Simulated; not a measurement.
YbP:

```xyz
2
Lattice="0.0000 2.7757 2.7757 2.7757 0.0000 2.7757 2.7757 2.7757 0.0000" Properties=species:S:1:pos:R:3 pbc="T T T"
Yb    2.7757    2.7757    2.7757
P     0.0000    0.0000    0.0000
```

- Program: an electronic-structure code
- Task: single point
- Functional: PBEsol
- Potentials or basis: built-in PAW
- Cutoff: 420 eV (not typed: the program's choice for these potentials)
- k mesh: 8 × 8 × 8
- Occupations: fermi-dirac, width 0.05 eV
- Spin: collinear spin, ferromagnetic start
- Starting moments: [1.0, 0.0] μB

On this cell: pressure -1.3 GPa; largest force zero by symmetry; net moment 0.00 μB per cell; band gap on the k mesh none (metal or under the smearing width).

The same run follows on a disturbed copy (atoms moved at random, drawn with an rms of 0.05 Å):

```xyz
2
Lattice="0.0000 2.7757 2.7757 2.7757 0.0000 2.7757 2.7757 2.7757 0.0000" Properties=species:S:1:pos:R:3 pbc="T T T"
Yb    2.7697    2.7475    2.7488
P     0.0140    0.0215   -0.0398
```

What does the disturbed cell give?

The energy (extrapolated to zero smearing) moves by +4.4 meV/atom; pressure -1.2 GPa; largest force 0.325 eV/Å; net moment 0.00 μB per cell; band gap on the k mesh none (metal or under the smearing width).

Forces on the atoms (eV/Å):
```
Yb   0.118  0.293 -0.075
P   -0.118 -0.293  0.075
```

Stress tensor (GPa, compression positive):
```
-1.31 -0.04  0.01
-0.04 -1.08  0.02
 0.01  0.02 -1.34
```

Caveats: spin-orbit coupling is left out, which moves the levels of the heavy elements; without U or exact exchange the f levels are misplaced, which can close gaps and shift moments and volumes; the PAW data sets come from PBE, with cores solved anew for the run's functional, which leaves a small shift of forces and pressure; the starting moments weren't kept.

Cost: of two timed runs behind this (PBEsol single point; inputs of 2 atoms), the shorter took 3.7 s of wall time and the longer 45 s, on 2 threads of Intel Xeon Platinum 8259CL (Skylake/Cascade Lake). Launch command: `dft run input.yaml --threads 2 --pin off --max-ram 5632MiB --backend cpu --events-out ev --progress --plain --runs-dir out`. The hosts were shared, so the times are rough. The program was a development build.
